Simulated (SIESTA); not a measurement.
**Re2Os3 in SIESTA: convergence with vacuum**

Input of the first run (vacuum 6); the others differ in this setting and in those tied to it:

Contents of Re2Os3.fdf:

```
SystemName                      Re2Os3
SystemLabel                     Re2Os3
NumberOfSpecies                 2
NumberOfAtoms                   5
%block ChemicalSpeciesLabel
  1  76 Os
  2  75 Re
%endblock ChemicalSpeciesLabel

LatticeConstant                 1.0 Ang
%block LatticeVectors
     2.7573303527     0.0000000000     0.0000000000
    -1.3786651763     2.3879181321     0.0000000000
     0.0000000000     0.0000000000    14.7649000000
%endblock LatticeVectors
AtomicCoordinatesFormat         Fractional
%block AtomicCoordinatesAndAtomicSpecies
     0.0000000000     0.0000000000     0.2031845796  1  Os
     0.6666666700     0.3333333400     0.3515915509  2  Re
     0.0000000000     0.0000000000     0.4999985222  1  Os
     0.6666666700     0.3333333400     0.6484054934  2  Re
     0.0000000000     0.0000000000     0.7968124647  1  Os
%endblock AtomicCoordinatesAndAtomicSpecies

%block kgrid.MonkhorstPack
    8   0   0  0.0
    0   8   0  0.0
    0   0   1  0.0
%endblock kgrid.MonkhorstPack
XC.Functional                   GGA
XC.Authors                      PBE
PAO.BasisSize                   DZP
PAO.EnergyShift                 0.003 Ry
Mesh.Cutoff                     800 Ry
OccupationFunction              FD
ElectronicTemperature           0.05 eV
Slab.DipoleCorrection           vacuum
MaxSCFIterations                120
SCF.MustConverge                false
SCF.Mixer.Method                Pulay
SCF.Mixer.Weight                0.25
SCF.Mixer.History               8
SCF.DM.Tolerance                5.0e-05
SCF.H.Tolerance                 1.0e-03 eV
WriteForces                     true
Charge.Mulliken                 end
%block PAO.Basis
  Os 5
  n=5 0 2
    2.873 0.000
  n=6 0 2
    7.356 0.000
  n=5 1 2
    3.421 0.000
  n=6 1 1
    7.356
  n=5 2 2
    5.901 0.000
  Re 5
  n=5 0 2
    2.955 0.000
  n=6 0 2
    7.297 0.000
  n=5 1 2
    3.532 0.000
  n=6 1 1
    7.297
  n=5 2 2
    6.242 0.000
%endblock PAO.Basis
```

Potentials or basis: PseudoDojo 0.4 standard (PBE files), DZP (energy shift 0.003 Ry; two zetas on semicore shells).

Command:

```bash
$ siesta < Re2Os3.fdf > Re2Os3.out 2>&1
```

Hardware: 1 thread of Arm Neoverse V1, on a shared host.

Problem. The values tried are 6, 8, 10, 12, 15, 20, loosest first. From which on does the largest force stay within 0.005 eV/Å of the tightest run that finished?

Solution. From 8 on.

```tsv
vacuum	energy less the tightest run, at zero smearing (meV/atom)	largest force (eV/Å)	SCF cycles	CPU time (s)	peak memory (GiB)
6	-5.13	1.846	15	150	0.54
8	0.00	1.820	15	140	0.54
10	0.00	1.818	16	150	0.55
12	0.00	1.818	16	160	0.56
15	0.00	1.817	16	160	0.59
20	0.00	1.818	16	150	0.59
```

Against the tightest run, the energy stays within 1 meV/atom from 8 on. The tightest run that finished is the yardstick and may itself not be fully converged.

Caveat, for the tightest run too: the basis of atomic orbitals isn't converged, which shifts pressures, moduli and gaps. Spin-orbit coupling is left out, which matters for the levels of Os, Re.
